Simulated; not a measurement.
Fe under changes of volume

One of the cells (12.019 Å³/atom); the others are scaled copies at fixed shape and fractional positions:

```
Fe
1.0
    -1.44300    1.44300    1.44300
     1.44300   -1.44300    1.44300
     1.44300    1.44300   -1.44300
Fe
1
Direct
  0.00000 0.00000 0.00000
```

```yaml
Program: an electronic-structure code
Functional: r2SCAN
Potentials_or_basis: all-electron LAPW, scalar-relativistic
Cutoff: 303 eV (chosen from the basis error)
Basis_error_allowed: 0.001 eV/atom
k_mesh: 13 × 13 × 13
Occupations: fermi-dirac, width 0.05 eV
Spin: collinear spin, ferromagnetic start
Starting_moments: "[3.0] μB"
```

```csv
volume (Å³/atom),energy over the lowest point (meV/atom),pressure (GPa),moment (μB per cell)
11.298,13.32,9.1,2.64
11.538,3.10,4.3,2.65
11.778,0.00,-0.1,2.65
12.019,3.28,-4.0,2.65
12.259,11.83,-7.2,2.66
12.499,?,?,?
12.740,42.79,-13.0,2.68
```

Question: What does the run at 12.499 Å³/atom give?

Answer: Energy over the lowest point 25.06 meV/atom; pressure -10.3 GPa; moment 2.67 μB per cell.

Worked out: A Birch-Murnaghan fit of order 3 (a polynomial in V^(-2/3)) to the other rows has its minimum at 11.77 Å³/atom with B0 = V·E''(V) = 205 GPa and B' = 5.7. It gives 25.23 meV/atom at 12.499 Å³/atom, against the run's 25.06, and -dE/dV = -10.4 GPa, against -10.3. A straight line through the other rows of the moment, of slope 0.025 μB per Å³/atom, gives 2.67 μB, against the run's 2.67.

Energies are extrapolated to zero smearing.

Timing: 7 timed runs behind this (r2SCAN single point) took 14 to 15 s of wall time each (median 15 s), on 2 threads of Arm Neoverse V1. Launch command: `dft run input.yaml --threads 2 --pin off --max-ram 6144MiB --backend cpu --events-out ev --progress --plain --runs-dir out`. The hosts were shared with other jobs. The program was a development build.
